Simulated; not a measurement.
# MnIr (P4/mmm): notebook, part 2 of 2

Earlier steps stand in the parts before.

### Step 10. Phonons, PBE, collinear spin, ferromagnetic start

input.yaml

```yaml
crystal:
  lattice:
    - [2.7258966415, 0.0, 0.0]
    - [0.0, 2.7258966415, 0.0]
    - [0.0, 0.0, 3.643]
  atoms:
    - { symbol: Ir, position: [0.0, 0.0, 0.0], spin: 0.6 }
    - { symbol: Mn, position: [0.5, 0.5, 0.5], spin: 4.0 }
hamiltonian:
  xc: pbe
  pseudopotentials: { kind: paw }
magnetization:
  spin_polarized: true
kpoints:
  mp_grid: { grid: [8, 8, 6] }
scf:
  occupations: { method: fermi_dirac, width: 0.05 }
phonons:
  method: dfpt
  qmesh: [2, 2, 2]
  temperatures: { t_max: 1000, t_step: 100 }
  qpath:
    path:
      - [[0.0, 0.0, 0.0], [0.0, 0.5, 0.0], [0.5, 0.5, 0.0], [0.0, 0.0, 0.0], [0.0, 0.0, 0.5], [0.0, 0.5, 0.5], [0.5, 0.5, 0.5], [0.0, 0.0, 0.5]]
      - [[0.0, 0.5, 0.0], [0.0, 0.5, 0.5]]
      - [[0.5, 0.5, 0.0], [0.5, 0.5, 0.5]]
    npoints: 8
```

Potentials or basis: built-in PAW.

Command:

```bash
$ dft run input.yaml --threads 2 --pin off --max-ram 5632MiB --backend cpu --events-out ev --progress --plain --runs-dir out
```

The log of the run:

```text
Warning: RAYON_NUM_THREADS=2 ignored (pool sized by the plan → 2); use --threads N
Engine: dft, x86_64-unknown-linux-gnu
Pseudopotentials: kind: paw
Pseudopotential: Ir, paw, valence charge 17, recommended cutoff 420 eV (normal), Ir.paw
Pseudopotential: Mn, paw, valence charge 15, recommended cutoff 420 eV (normal), Mn.paw
Functional definition: PBE
  parameter kappa = 0.804
  parameter beta = 0.06672455060314922
  exchange = pbe_x(kappa = kappa, mu = beta*pi^2/3)
  correlation = pbe_c(beta = beta)
Crystal: 2 atoms, lattice volume = 27.069 Å³
Basis set: ecut = 420 eV, 537 PW (Γ), exchange–correlation on 40×40×50 points (8 copies of the dense FFT grid, shifted against one another)
Bands: 23, of which v1, the nominal top of the filled ones, is band 16 counted from 1 (15 counted from 0)
Symmetry: 16 space group operations
[... 84 lines left out ...]
  k-point 2 ↑: bands = ["-71.1842", "-59.0217", "-28.1046", "-27.8660", "-27.8660", "-27.7896", "-27.6039", "-27.6039", "13.0064", "15.6745", "15.7871", "18.7529", "19.2549", "19.2549", "19.9210", "20.4317", "20.5396", "21.0242", "21.0242", "21.6254", "35.9417", "35.9417", "36.8562"]
  k-point 59 ↓: bands = ["-71.2139", "-57.2136", "-28.3089", "-28.3089", "-28.0216", "-26.1055", "-26.1055", "-25.9315", "15.4124", "16.7342", "16.7342", "19.0304", "19.5692", "19.5692", "20.4067", "22.1499", "22.8365", "23.0171", "29.3034", "29.3034", "30.4942", "30.7224", "31.1681"]
--- Phonons (Γ-DFPT): 4 representative perturbations + reference (Σ response iterations 12) ---
  ASR residual: 1.226e-3 → 0.000e0 eV/Å²; symmetrization residual: 9.727e-6 eV/Å²
  ASR residual per site (eV/Å²): 2.72e-4 1.23e-3
  Γ frequencies (cm⁻¹): 0.00 0.00 0.00 167.14 167.14 212.22
--- Phonons (arbitrary-q DFPT): 6 irreducible q on the 2×2×2 mesh ---
  q = [0.0000, 0.0000, 0.0000] (star 1, of the zone-centre solve; hermiticity 2.75e-6, symmetrization 7.71e-13): -0.00 -0.00 0.00 167.14 167.14 212.22
  q = [0.0000, 0.0000, -0.5000] (star 1, 4 solved perturbations in 320 linear systems a pass and spin channel, the states on 100 of 384 k-point pairs; hermiticity 1.25e-13, symmetrization 2.47e-13): 85.43 85.43 106.70 206.85 206.85 285.42
  q = [0.0000, -0.5000, 0.0000] (star 2, 6 solved perturbations on 100 of 384 k-point pairs; hermiticity 1.70e-13, symmetrization 4.08e-14): 95.41 106.96 123.07 194.31 208.35 240.79
  q = [0.0000, -0.5000, -0.5000] (star 2, 6 solved perturbations on 100 of 384 k-point pairs; hermiticity 3.20e-7, symmetrization 1.78e-14): 66.40 89.51 116.66 157.65 168.88 218.74
  q = [-0.5000, -0.5000, 0.0000] (star 1, 4 solved perturbations in 320 linear systems a pass and spin channel, the states on 100 of 384 k-point pairs; hermiticity 3.49e-7, symmetrization 2.13e-13): 94.83 132.80 132.80 169.27 169.27 220.54
  q = [-0.5000, -0.5000, -0.5000] (star 1, 4 solved perturbations in 320 linear systems a pass and spin channel, the states on 100 of 384 k-point pairs; hermiticity 4.53e-13, symmetrization 2.06e-13): 115.05 155.55 155.55 188.33 188.33 264.86
  sum rule: each row above includes the acoustic sum rule's correction from the zone centre's row sums; it moved no ω² by more than (2.46 cm⁻¹)²
  mesh force constants: q→R imaginary residual 1.65e-17; ASR residual 1.226e-3 → 0.000e0 eV/Å²; symmetrization residual 2.665e-15 eV/Å²
  interpolated dispersion: 75 rows × 6 modes
  density of states and harmonic sums: on the 24×24×18 q-mesh, interpolated from the force constants of a 2×2×2 supercell (no non-analytic term)
  largest difference from the sums on the solved wave vectors: F 7.03e-2 eV, S 1.03e-4 and C_V 3.23e-5 eV/K
  zero-point energy: 0.056566 eV/cell   skipped modes (ω ≤ 0): 3   left out of the sums: 4.82e-5 of the cell's modes: C_V's classical limit lies that fraction below 3 k_B per atom; for a crystal, a wire or a layer, F and S can be off by more, and a phonons.interpolated_qmesh denser along its periods is the remedy for the sampling
```

phbands.tsv:

```text
# q_distance	omega_0_inv_cm	omega_1_inv_cm	omega_2_inv_cm	omega_3_inv_cm	omega_4_inv_cm	omega_5_inv_cm	omega_0_thz	omega_1_thz	omega_2_thz	omega_3_thz	omega_4_thz	omega_5_thz
[... 76 lines left out ...]
9.917869	101.505458	142.122805	142.122805	173.828544	173.828544	235.115372	3.043057	4.260735	4.260735	5.211249	5.211249	7.048582
10.025665	105.429345	146.796616	146.796616	177.272629	177.272629	243.711005	3.160692	4.400852	4.400852	5.314500	5.314500	7.306272
10.133460	109.212343	150.678336	150.678336	181.191743	181.191743	252.013630	3.274104	4.517223	4.517223	5.431992	5.431992	7.555179
10.241256	112.319663	153.425232	153.425232	184.837797	184.837797	258.843756	3.367259	4.599573	4.599573	5.541298	5.541298	7.759941
10.349051	114.348859	155.025174	155.025174	187.407024	187.407024	263.308778	3.428093	4.647538	4.647538	5.618321	5.618321	7.893799
10.456847	115.052928	155.547925	155.547925	188.329954	188.329954	264.858829	3.449200	4.663209	4.663209	5.645990	5.645990	7.940268
```

phdos.tsv:

```text
# omega_inv_cm	omega_thz	g_bin_mean(omega)[modes/inv_cm]
# format = dft-phdos/2
# interpolated_qmesh = 24 24 18
# force_constants_supercell = 2 2 2
# published_state_doubts = seeded_moment_not_kept
# lo_to_splitting: not included (the non-analytic LO-TO correction is not applied to the interpolated dynamical matrix; polar crystals: no LO-TO splitting at GAMMA, and LO and other optical branches, acoustic branches and sound speeds, and with them the density of states and the thermodynamics, can be off between the wave vectors that the force constants were sampled on, most near GAMMA; a larger extent of the force constants narrows that region and is not shown to mend the acoustic slopes)
# g_bin_mean(omega): the modes in a bin one row spacing wide, centred on omega, divided by that spacing. A flat band (one whose frequency is the same at every q-point) is counted whole in the row whose bin holds it (on the edge of two bins, in the lower row). The modes of the run's own cell are the sum of g_bin_mean times the row spacing in inv_cm (a plain sum, not the trapezoid rule); for a one-atom cell on a GAMMA-only q-mesh every row is zero, so that sum is 0, not 3
0.000000	0.000000	6.222981e-9
0.570835	0.017113	1.617975e-7
1.141670	0.034226	6.098522e-7
1.712505	0.051340	1.356610e-6
2.283340	0.068453	2.402071e-6
2.854175	0.085566	3.746235e-6
[... 493 lines left out ...]
284.846704	8.539489	4.423401e-5
285.417539	8.556603	1.701308e-6
```

It took 3.5 min on 2 threads of AMD EPYC (Zen 3), shared host; peak memory 0.76 GiB.

What came out:

```yaml
Free_energy: -15834.3952 eV
Band_gap_on_the_k_mesh: none (metal or under the smearing width)
Net_moment: 1.46 μB per cell
Absolute_moment: 1.86 μB per cell
Site_moments: Ir -0.15; Mn +1.61 μB
Highest_phonon_frequency: 285 cm⁻¹
```

Levels at points of the mesh, in eV from the Fermi level:
Spin up:
```
              k point  band 14  band 15  band 16  band 17  band 18  band 19
   (0.00, 0.00, 0.00)    -1.74    -1.03    -0.56     0.82     1.22     1.22
  (0.00, 0.00, -0.50)    -1.47    -1.26    -1.26    -1.00    -1.00    -0.58
  (0.00, -0.50, 0.00)    -2.40    -1.87    -1.45    -0.76    -0.60     1.53
 (0.00, -0.50, -0.50)    -1.94    -0.23    -0.17     0.28     0.78     0.97
 (-0.50, -0.50, 0.00)     0.52     0.85     1.26     1.26     1.89     1.89
(-0.50, -0.50, -0.50)    -2.57    -1.08    -0.74     0.52     1.93     7.81
```
Spin down:
| k point | band 11 | band 12 | band 13 | band 14 | band 15 | band 16 | band 17 | band 18 | band 19 | band 20 |
| --- | --- | --- | --- | --- | --- | --- | --- | --- | --- | --- |
| (0.00, 0.00, 0.00) | -5.76 | -2.16 | -2.16 | -0.91 | -0.24 | 1.02 | 1.95 | 2.04 | 2.04 | 3.24 |
| (0.00, 0.00, -0.50) | -4.93 | -1.84 | -1.79 | -1.41 | -1.41 | 0.14 | 0.30 | 0.30 | 0.38 | 1.48 |
| (0.00, -0.50, 0.00) | -4.00 | -3.41 | -2.00 | -1.34 | -1.06 | -0.77 | 0.45 | 0.59 | 2.82 | 3.27 |
| (0.00, -0.50, -0.50) | -2.74 | -2.36 | -2.09 | -0.42 | -0.10 | -0.08 | 1.47 | 1.75 | 1.78 | 2.11 |
| (-0.50, -0.50, 0.00) | -5.00 | -4.91 | 1.67 | 1.83 | 1.84 | 2.01 | 2.01 | 2.04 | 2.19 | 2.19 |
| (-0.50, -0.50, -0.50) | -4.43 | -2.14 | -1.60 | -1.60 | -0.76 | 0.98 | 1.67 | 1.85 | 8.14 | 8.14 |

Phonon frequencies in cm⁻¹ (negative: imaginary):
```tsv
q point	frequencies
(0.000, 0.000, 0.000)	0 0 0 167 167 212
(0.000, 0.000, -0.500)	85 85 107 207 207 285
(0.000, -0.500, 0.000)	95 107 123 194 208 241
(0.000, -0.500, -0.500)	66 90 117 158 169 219
(-0.500, -0.500, 0.000)	95 133 133 169 169 221
(-0.500, -0.500, -0.500)	115 156 156 188 188 265
```

Caveat: the q mesh is small, so phonon branches between its points and thermal values are rough; the starting moments weren't kept; some levels weren't fully converged.
